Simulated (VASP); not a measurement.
Wanted: the native input for a VASP 6.6.1 run.

```
Task                   : relaxation of cell and atoms
Functional             : PBE
Potentials or basis    : VASP PAW PBE potentials, release 64 (Sb_d_GW, Y_sv_GW)
Cutoff                 : 630 eV
k mesh                 : 8 × 8 × 8
Occupations            : fermi-dirac, width 0.05 eV
Spin                   : no spin polarisation
Further INCAR settings : ALGO = Normal; EDIFF = 1e-06; IBRION = 2; EDIFFG = -0.005; NSW = 40; ISIF = 3
```

The structure of YSb lies in POSCAR:

```
YSb
1.0
    0.0000000000      3.0950000000      3.0950000000
    3.0950000000      0.0000000000      3.0950000000
    3.0950000000      3.0950000000      0.0000000000
Sb Y
1 1
Direct
    0.0000000000      0.0000000000      0.0000000000
    0.5000000000      0.5000000000      0.5000000000
```

The input as run:

INCAR

```
SYSTEM = YSb
PREC = Accurate
ENCUT = 630
EDIFF = 1E-6
ISMEAR = -1
SIGMA = 0.05
LREAL = .FALSE.
LASPH = .TRUE.
NELM = 80
ALGO = Normal
ISIF = 3
LWAVE = .FALSE.
LCHARG = .FALSE.
GGA = PE
IBRION = 2
NSW = 40
EDIFFG = -0.005
```

KPOINTS

```
Automatic mesh
0
G
  8 8 8
  0 0 0
```

Potentials or basis: VASP PAW PBE potentials, release 64 (Sb_d_GW, Y_sv_GW).

Run with:

```sh
$ cat potpaw_PBE.64/Sb_d_GW/POTCAR potpaw_PBE.64/Y_sv_GW/POTCAR > POTCAR
$ mpirun -np 1 vasp_std > vasp.out
```

It gave:

- Relaxed volume: 29.84 Å³/atom
- Relaxed cell: a = 4.387 Å, b = 4.387 Å, c = 4.387 Å, α = 60.00°, β = 60.00°, γ = 60.00°
- Space group after relaxing (to 0.05 Å): Fm-3m (No. 225)
- Energy gained by relaxing: 0.2 meV/atom
- Ionic steps: 6
- Pressure after relaxing: 0.0 GPa
- Band gap on the k mesh: none (metal or under the smearing width)

Run time: 2.1 min on 1 thread of AMD EPYC 9R45 96-Core Processor (Zen 5), with other jobs on the host, peak memory 0.23 GiB.
